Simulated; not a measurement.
# BaTi2As2O (P1) in the unnamed code: convergence with wavefunction cutoff

Aim: find how far wavefunction cutoff must go before the results for BaTi2As2O settle, at r2SCAN. This setting moves, with any that are tied to it; all else stays.

Everything below comes from runs of the unnamed code. Logs are shortened: lines on timing, memory, paths and dates and some standing lists are left out, and cuts for length are marked.

## (1) The cell of the first run

The typed cell holds 6 atoms: a = 4.065 Å, b = 4.065 Å, c = 7.367 Å, α = 90.00°, β = 90.00°, γ = 90.00°.

The cell comes from a database or a generator and needn't be the stable form of this composition.

The cell isn't the ideal one: atoms moved at random, drawn with an rms of 0.05 Å.

## (2) With wavefunction cutoff 400 eV

File input.yaml:

```yaml
crystal:
  lattice:
    - [4.064971, 0.0, 0.0]
    - [0.0, 4.064971, 0.0]
    - [0.0, 0.0, 7.367393]
  atoms:
    - { symbol: Ba, position: [0.504952, 0.485153, 0.498239] }
    - { symbol: As, position: [0.003451, -0.001742, 0.762133] }
    - { symbol: As, position: [0.002928, -0.001315, 0.240854] }
    - { symbol: Ti, position: [0.490652, -0.004991, 0.001385] }
    - { symbol: Ti, position: [0.004536, 0.503562, -0.002613] }
    - { symbol: O, position: [0.508414, 0.503659, 0.00579] }
hamiltonian:
  xc: r2scan
  pseudopotentials: { kind: paw, source: jth }
kpoints:
  mp_grid: { grid: [5, 5, 3] }
scf:
  occupations: { method: gaussian, width: 0.05 }
output:
  forces: true
  stress: true
  eigenvalues: true
basis:
  ecutwfc: "400 eV"
```

Potentials or basis: JTH PAW.

Command:

```bash
dft run input.yaml --threads 2 --pin off --max-ram 5632MiB --backend cpu --events-out ev --progress --plain --runs-dir out
```

The program printed:

```text
Warning: basis.ecutwfc = 400 eV is below the records' recommended 1380 eV, and the density's cutoff is lower with it unless basis.ecutrho_ratio is high enough to keep the records' density cutoff: compare with a run at a higher cutoff
Warning: the checks of this Ba dataset prove no rule for summing its radial tables, as where they were carried onto another mesh than they were made on, and Gregory's rule is taken, under which a leading mesh point left out moves its sums only by what lay on the interval it spanned. That does not make them correct, and they differ from Quantum ESPRESSO's on this file; a re-export a fraction of a mesh step off can move them. hamiltonian.pseudopotentials.radial_quadrature: simpson_from_first_knot sums it by `pw.x`'s rule; on a PAW file no value gives `pw.x`'s numbers. What more to know: hamiltonian.pseudopotentials.radial_quadrature, in the input reference
Warning: the checks of this As dataset prove no rule for summing its radial tables, as where they were carried onto another mesh than they were made on, and Gregory's rule is taken, under which a leading mesh point left out moves its sums only by what lay on the interval it spanned. That does not make them correct, and they differ from Quantum ESPRESSO's on this file; a re-export a fraction of a mesh step off can move them. hamiltonian.pseudopotentials.radial_quadrature: simpson_from_first_knot sums it by `pw.x`'s rule; on a PAW file no value gives `pw.x`'s numbers. What more to know: hamiltonian.pseudopotentials.radial_quadrature, in the input reference
Warning: the checks of this Ti dataset prove no rule for summing its radial tables, as where they were carried onto another mesh than they were made on, and Gregory's rule is taken, under which a leading mesh point left out moves its sums only by what lay on the interval it spanned. That does not make them correct, and they differ from Quantum ESPRESSO's on this file; a re-export a fraction of a mesh step off can move them. hamiltonian.pseudopotentials.radial_quadrature: simpson_from_first_knot sums it by `pw.x`'s rule; on a PAW file no value gives `pw.x`'s numbers. What more to know: hamiltonian.pseudopotentials.radial_quadrature, in the input reference
[... 87 lines left out ...]
--- Stress (GPa, compression-positive) ---
       -1.072432      -0.177230       0.025419
       -0.177230      -0.958117      -0.026286
        0.025419      -0.026286      -0.023051
  P = ⅓ Tr σ = -0.6845 GPa (-6.845 kbar)
--- Band table (eV; the first three rows and the last of 38) ---
  k-point 0: bands = ["-48.4600", "-48.3584", "-24.1807", "-24.1803", "-24.1748", "-24.1550", "-24.1533", "-24.1112", "-24.1105", "-24.1032", "-24.0920", "-24.0892", "-23.8268", "-23.7950", "-23.7907", "-23.6991", "-23.2925", "-23.2778", "-17.8188", "-10.0298", "-2.8320", "-2.4062", "-2.4049", "-0.3307", "1.1140", "6.0150", "6.0255", "6.3986", "6.4687", "8.6806", "8.6866", "9.9187", "10.6677", "10.7473", "10.8097", "11.5152", "11.6828", "12.7878", "12.7995", "13.1359", "13.8917", "13.9828"]
  k-point 1: bands = ["-48.4600", "-48.3584", "-24.1806", "-24.1802", "-24.1748", "-24.1550", "-24.1533", "-24.1113", "-24.1107", "-24.1032", "-24.0920", "-24.0892", "-23.8269", "-23.7950", "-23.7907", "-23.6991", "-23.2925", "-23.2778", "-17.8187", "-10.0310", "-2.8469", "-2.4064", "-2.4051", "-0.0397", "0.7117", "6.0086", "6.0200", "6.3483", "7.1562", "8.7776", "8.7811", "9.6577", "9.9134", "10.5110", "10.5468", "11.8008", "11.8200", "12.5780", "12.7733", "12.7910", "13.8524", "14.3725"]
  k-point 2: bands = ["-48.4502", "-48.3678", "-24.1792", "-24.1782", "-24.1731", "-24.1555", "-24.1531", "-24.1135", "-24.1103", "-24.1021", "-24.0921", "-24.0896", "-23.8111", "-23.7982", "-23.7688", "-23.7079", "-23.3315", "-23.2987", "-17.8022", "-9.8636", "-2.7550", "-2.7079", "-2.3805", "-0.0488", "1.0332", "5.3267", "5.9035", "6.0845", "6.8267", "8.8686", "8.8833", "9.0683", "9.7756", "11.0799", "11.1036", "11.2083", "12.4790", "12.5223", "13.0207", "13.2938", "13.9277", "14.0814"]
  k-point 37: bands = ["-48.4224", "-48.3942", "-24.1793", "-24.1767", "-24.1665", "-24.1582", "-24.1543", "-24.1146", "-24.1107", "-24.0985", "-24.0927", "-24.0919", "-23.9516", "-23.7681", "-23.7328", "-23.5874", "-23.5089", "-23.2391", "-17.7595", "-9.4201", "-3.0285", "-2.5722", "-2.5580", "0.4279", "0.9408", "4.2887", "4.9987", "5.4568", "7.7720", "8.0482", "8.7274", "8.8380", "9.0028", "9.6649", "11.5920", "12.0659", "12.4799", "12.9866", "13.1641", "13.2831", "13.7434", "14.0722"]
```

It took 31 s on 2 threads of Arm Neoverse V1, shared host; peak memory 0.48 GiB.

What came out:

```yaml
Free_energy: -21259.2479 eV
Pressure: -0.7 GPa
Largest_force: 0.567 eV/Å
Band_gap_on_the_k_mesh: none (metal or under the smearing width)
```

## (3) With wavefunction cutoff 500 eV

Changes to input.yaml since step 2:

```diff
@@ -24,2 +24,2 @@
 basis:
-  ecutwfc: "400 eV"
+  ecutwfc: "500 eV"
```

Potentials or basis: JTH PAW.

Command:

```bash
dft run input.yaml --threads 2 --pin off --max-ram 5632MiB --backend cpu --events-out ev --progress --plain --runs-dir out
```

Wall time 38 s (2 threads of Arm Neoverse V1, shared host); peak memory 0.58 GiB.

Results:

* Free energy: -21259.4827 eV
* Pressure: -0.7 GPa
* Largest force: 0.569 eV/Å
* Band gap on the k mesh: none (metal or under the smearing width)

## (4) With wavefunction cutoff 600 eV

Changes to input.yaml since step 3:

```diff
@@ -24,2 +24,2 @@
 basis:
-  ecutwfc: "500 eV"
+  ecutwfc: "600 eV"
```

Command:

```bash
dft run input.yaml --threads 2 --pin off --max-ram 5632MiB --backend cpu --events-out ev --progress --plain --runs-dir out
```

Wall time 43 s (2 threads of Arm Neoverse V1, shared host); peak memory 0.74 GiB.

Results:

```yaml
Free_energy: -21259.4956 eV
Pressure: -0.7 GPa
Largest_force: 0.569 eV/Å
Band_gap_on_the_k_mesh: none (metal or under the smearing width)
```

## (5) With wavefunction cutoff 700 eV

Changes to input.yaml since step 4:

```diff
@@ -24,2 +24,2 @@
 basis:
-  ecutwfc: "600 eV"
+  ecutwfc: "700 eV"
```

Command:

```bash
dft run input.yaml --threads 2 --pin off --max-ram 5632MiB --backend cpu --events-out ev --progress --plain --runs-dir out
```

Run time: 48 s. Hardware: 2 threads of Arm Neoverse V1, shared host; peak memory 0.81 GiB.

What came out:

* Free energy: -21259.5104 eV
* Pressure: -0.7 GPa
* Largest force: 0.569 eV/Å
* Band gap on the k mesh: none (metal or under the smearing width)

## (6) With wavefunction cutoff 850 eV

Changes to input.yaml since step 5:

```diff
@@ -24,2 +24,2 @@
 basis:
-  ecutwfc: "700 eV"
+  ecutwfc: "850 eV"
```

Potentials or basis: JTH PAW.

Command:

```bash
dft run input.yaml --threads 2 --pin off --max-ram 5632MiB --backend cpu --events-out ev --progress --plain --runs-dir out
```

Run time: 65 s. Hardware: 2 threads of Arm Neoverse V1, shared host; peak memory 1 GiB.

The run converged. Its results:

```yaml
Free_energy: -21259.5381 eV
Pressure: -0.7 GPa
Largest_force: 0.569 eV/Å
Band_gap_on_the_k_mesh: none (metal or under the smearing width)
```

## (7) With wavefunction cutoff 1000 eV

Changes to input.yaml since step 6:

```diff
@@ -24,2 +24,2 @@
 basis:
-  ecutwfc: "850 eV"
+  ecutwfc: "1000 eV"
```

Command:

```bash
dft run input.yaml --threads 2 --pin off --max-ram 5632MiB --backend cpu --events-out ev --progress --plain --runs-dir out
```

It took 94 s on 2 threads of Arm Neoverse V1, shared host; peak memory 1.3 GiB.

The run converged. Its results:

| Quantity | Value |
| --- | --- |
| Free energy | -21259.5497 eV |
| Pressure | -0.7 GPa |
| Largest force | 0.569 eV/Å |
| Band gap on the k mesh | none (metal or under the smearing width) |

## (8) With wavefunction cutoff 1200 eV

Changes to input.yaml since step 7:

```diff
@@ -24,2 +24,2 @@
 basis:
-  ecutwfc: "1000 eV"
+  ecutwfc: "1200 eV"
```

Command:

```bash
dft run input.yaml --threads 2 --pin off --max-ram 5632MiB --backend cpu --events-out ev --progress --plain --runs-dir out
```

It took 2 min on 2 threads of Arm Neoverse V1, shared host; peak memory 1.6 GiB.

Results (log left out):

- Free energy: -21259.5539 eV
- Pressure: -0.7 GPa
- Largest force: 0.568 eV/Å
- Band gap on the k mesh: none (metal or under the smearing width)

## (9) With wavefunction cutoff 1400 eV

Changes to input.yaml since step 8:

```diff
@@ -24,2 +24,2 @@
 basis:
-  ecutwfc: "1200 eV"
+  ecutwfc: "1400 eV"
```

Potentials or basis: JTH PAW.

Command:

```bash
dft run input.yaml --threads 2 --pin off --max-ram 5632MiB --backend cpu --events-out ev --progress --plain --runs-dir out
```

It took 2.5 min on 2 threads of Arm Neoverse V1, shared host; peak memory 1.8 GiB.

It converged, with:

```
Free energy            : -21259.5579 eV
Pressure               : -0.7 GPa
Largest force          : 0.568 eV/Å
Band gap on the k mesh : none (metal or under the smearing width)
```

## (10) With wavefunction cutoff 1700 eV

Changes to input.yaml since step 9:

```diff
@@ -24,2 +24,2 @@
 basis:
-  ecutwfc: "1400 eV"
+  ecutwfc: "1700 eV"
```

Command:

```bash
dft run input.yaml --threads 2 --pin off --max-ram 5632MiB --backend cpu --events-out ev --progress --plain --runs-dir out
```

It took 3.5 min on 2 threads of Arm Neoverse V1, shared host; peak memory 2.6 GiB.

The run converged. Its results:

```yaml
Free_energy: -21259.5600 eV
Pressure: -0.7 GPa
Largest_force: 0.568 eV/Å
Band_gap_on_the_k_mesh: none (metal or under the smearing width)
```

## (11) The series at a glance

```
wavefunction cutoff  energy less the tightest run, at zero smearing (meV/atom)  largest force (eV/Å)  SCF cycles  CPU time (s)  peak memory (GiB)
             400 eV                                                      52.02                 0.567          13            62               0.48
             500 eV                                                      12.88                 0.569          13            75               0.58
             600 eV                                                      10.73                 0.569          13            86               0.74
             700 eV                                                       8.27                 0.569          13            96               0.81
             850 eV                                                       3.64                 0.569          13           130                  1
            1000 eV                                                       1.72                 0.569          13           190                1.3
            1200 eV                                                       1.02                 0.568          13           240                1.6
            1400 eV                                                       0.34                 0.568          13           290                1.8
            1700 eV                                                       0.00                 0.568          13           410                2.6
```

Against the tightest run, the energy stays within 1 meV/atom from 1400 eV on; the largest force stays within 0.005 eV/Å from 400 eV on. The tightest run that finished is the yardstick and may itself not be fully converged.

Caveats: this barium file gives pressures and gaps apart from those of other sets; semilocal functionals often make such compounds metallic where correlation or magnetic order opens a gap, which also shifts bond lengths.
